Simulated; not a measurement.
**NaCSN: reading a single point**

```xyz
16
Lattice="4.0154 0.0000 0.0000 0.0000 5.5739 0.0000 0.0000 0.0000 13.2117" Properties=species:S:1:pos:R:3 pbc="T T T"
N     1.0039    3.9477    0.8471
N     1.0039    4.4130    7.4530
N     3.0116    1.6261   12.3645
N     3.0116    1.1608    5.7587
C     1.0039    4.9106    1.5089
C     1.0039    3.4502    8.1147
C     3.0116    0.6632   11.7028
C     3.0116    2.1237    5.0969
Na    1.0039    5.2366    5.1873
Na    1.0039    3.1242   11.7931
Na    3.0116    0.3373    8.0244
Na    3.0116    2.4497    1.4185
S     1.0039    0.6696    2.4563
S     1.0039    2.1173    9.0621
S     3.0116    4.9043   10.7554
S     3.0116    3.4565    4.1495
```

Single point with PBE, no spin polarisation. Cutoff 420 eV, PAW datasets, 6×5×2 Γ-centred k mesh, fermi-dirac filling (width 0.1 eV).

Q: Where is the largest force?

A: The largest is on N2 (and as large on other atoms): 1.73 eV/Å, components (0.00, 1.43, -0.96). It makes 179° with the line to a nearest neighbour, C6 at 1.17 Å, pointing away from it.

Q: Is it stable against the elements?

A: -0.34 eV an atom against the elements' usual phases (free molecules for gases, crystals otherwise, with no correction for O₂ or N₂), so it is bound against them; other compounds may still compete. Relaxing would lower it.

Q: What does the stress say?

A: The pressure is 3.0 GPa (compression positive), so with the atoms held at these fractions the cell would first expand; the forces are large, so a full relaxation may end otherwise. The principal stresses 1.3, 3.1, 4.6 GPa differ, so its shape would change too.

Q: Metal or insulator? Give the gap.

A: The gap on the k mesh is 4.25 eV; the mesh may miss the band edges, so the true gap of this level can be smaller.

Origin: a database entry at a rescaled volume. Caveats: an odd or shifted mesh can miss the band edges, so this level's true gap may be smaller; atoms or cell far from equilibrium.

The run behind this (16 atoms in its input) took 3.3 min of wall time on one thread (processor not recorded). The program was a development build.
